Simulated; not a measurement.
## CaMgAsO4F — field gradients at the nuclei

The cell is a Materials Project structure (computed, not necessarily an observed phase).

```cif
data_CaMgAsO4F
_symmetry_space_group_name_H-M 'C2/c'
_symmetry_Int_Tables_number 15
_cell_length_a 6.8070
_cell_length_b 9.0580
_cell_length_c 7.2061
_cell_angle_alpha 90.000
_cell_angle_beta 113.560
_cell_angle_gamma 90.000
loop_
_atom_site_label
_atom_site_type_symbol
_atom_site_symmetry_multiplicity
_atom_site_Wyckoff_symbol
_atom_site_fract_x
_atom_site_fract_y
_atom_site_fract_z
Ca Ca 4 e 0.5000 0.1683 0.2500
Mg Mg 4 a 0.0000 0.0000 0.0000
As As 4 e 0.5000 0.8218 0.2500
O7 O 8 f 0.3207 0.9402 0.0783
O9 O 8 f 0.3870 0.2849 0.8803
F F 4 e 0.5000 0.4183 0.2500
```

One atom of each set is listed; the run and its k-mesh use a cell of 16 atoms with edges of 5.67, 5.67, 7.21 Å.

The numbers come from a DFT calculation (r2SCAN, plane waves and PAW, scalar-relativistic, 500 eV cutoff, Γ-centred 4×4×3 k-points, Fermi–Dirac smearing 0.02 eV).

Conventions: |V_zz| ≥ |V_yy| ≥ |V_xx|, η = (V_xx − V_yy)/V_zz, C_Q = eQV_zz/h.

⁴³Ca: I = 7/2, Q = -40.80 mb; ²⁵Mg: I = 5/2, Q = 199.4 mb; ⁷⁵As: I = 3/2, Q = 311.0 mb; O-17: I = 5/2, Q = -25.58 mb. Quadrupole moments are those of Pyykkö's year-2017 table.

Problem. Which values are expected at the nuclei?

Solution. 

```
site  atoms                                                           first shell  V_zz (10²¹ V/m²)     η  C_Q (MHz)
  Ca      2                                     1 F at 2.26 Å, 6 O at 2.45–2.68 Å              4.67  0.34      -4.61
  Mg      2                                     2 F at 1.95 Å, 4 O at 2.10–2.14 Å             -1.05  0.73      -5.05
  As      2                                                    4 O at 1.72–1.73 Å             -1.34  0.86      -10.1
  O7      4  1 As at 1.72 Å, 1 Mg at 2.10 Å, angle 136°; also 2 Ca at 2.47–3.22 Å             13.14  0.04      -8.12
  O9      4              1 As at 1.73 Å, 1 Mg at 2.14 Å; also 2 Ca at 2.45–2.68 Å             13.37  0.04      -8.27
   F      2                                        2 Mg at 1.95 Å, 1 Ca at 2.26 Å             -3.89  0.67          –
```

At O7 and O9 V_zz points along the shorter of its two bonds, to As (within 4°) in each case. At F V_zz stands upright on the plane through its three neighbours (within 3°).

F has no stable isotope with a ground-state quadrupole moment in the table, so no C_Q is given.

At this cell the r2SCAN pressure is -7 GPa, so with r2SCAN the cell would shrink if it were relaxed. The entry's cell may itself be off. The largest force is 0.9 eV/Å, so the atoms aren't at the calculated equilibrium and relaxing them would move these values.

Run time: the run behind this (16 atoms in its input) took 58 s (wall time) on one thread of Intel Xeon Platinum 8488C (Sapphire Rapids). The command was `dft run input.yaml --threads 1 --pin off --max-ram 2560MiB --backend cpu --events-out ev --progress --plain --runs-dir out`. The host was shared with other jobs. The program was a development build.
